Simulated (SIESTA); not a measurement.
Runs of SIESTA 5.4.2 on BiBrO. The structure is tetragonal, space group P4/nmm (No. 129). Conventional cell: a = 3.916 Å, b = 3.916 Å, c = 8.077 Å, α = 90.00°, β = 90.00°, γ = 90.00°. Bi (site symmetry 4mm) has 4 O at 2.32 Å as nearest neighbours. Br (site symmetry 4mm) has 4 Bi at 3.18 Å and 4 O at 3.42 Å as nearest neighbours. O (site symmetry -4m2) is surrounded by 4 Bi at 2.32 Å. 

| task | level | potentials or basis | k mesh | gap on the mesh (eV) | pressure (GPa) | V0 of scaled cells (Å³/atom) | B0 (GPa) | largest force (eV/Å) |
| --- | --- | --- | --- | --- | --- | --- | --- | --- |
| band structure | LDA | PseudoDojo 0.4 standard (LDA files), DZP (energy shift 0.003 Ry; two zetas on semicore shells) | 7 × 7 × 4 | 1.99 | -0.2 | - | - | 0.45 |
| band structure | BLYP | PseudoDojo 0.4 standard (PBE files), DZP (energy shift 0.003 Ry; two zetas on semicore shells) | 7 × 7 × 4 | (b) | 10.9 | - | - | 1.20 |
| equation of state | PBEsol | PseudoDojo 0.4 standard (PBEsol files), DZP (energy shift 0.003 Ry; two zetas on semicore shells) | 5 × 5 × 3 | - | - | 21.19 | 90 | - |
| equation of state | PBEsol | PseudoDojo 0.4 standard (PBEsol files), DZP (energy shift 0.003 Ry; two zetas on semicore shells) | 7 × 7 × 4 | - | - | 21.19 | 90 | - |
| equation of state | LDA | PseudoDojo 0.4 standard (LDA files), DZP (energy shift 0.003 Ry; two zetas on semicore shells) | 5 × 5 × 3 | - | - | 20.61 | (a) | - |
| band structure | PBEsol | PseudoDojo 0.4 standard (PBEsol files), DZP (energy shift 0.003 Ry; two zetas on semicore shells) | 7 × 7 × 4 | (c) | 2.5 | - | - | 0.69 |

Alike in all rows: no spin polarisation; cell as given; smearing fermi-dirac 0.05 eV; grid cutoff 800 Ry; energy shift 0.003 Ry.

Q: Fill in the values left out.

A: (a) 97; (b) 2.14; (c) 2.01.

Caveats: the basis of atomic orbitals isn't converged, which shifts pressures, moduli and gaps; spin-orbit coupling is left out, which as a rule narrows the gap of such compounds by several tenths of an eV (some runs); the cell was scaled at fixed shape and fractional positions, which overstates the stiffness of a crystal with free parameters, most of all of layers and chains (some runs); spin-orbit coupling is left out, which moves the levels of the heavy elements (some runs); the potentials were made for another functional, which shifts forces and pressure (some runs).

A k mesh can miss the band edges, and the runs leave out spin-orbit coupling on Bi, Br.

Not every run made on this cell is shown here.

Wall times with 6 atoms in the input: LDA band structure, 2.2 min; PBEsol band structure, 2.4 min; BLYP band structure, 4.5 min; PBEsol equation of state (2 runs), 10 to 14 min each; LDA equation of state, 29 min. They ran on one thread of various Arm Neoverse and Intel Xeon processors. This isn't a like-for-like benchmark. The hosts were shared, so the times are rough.
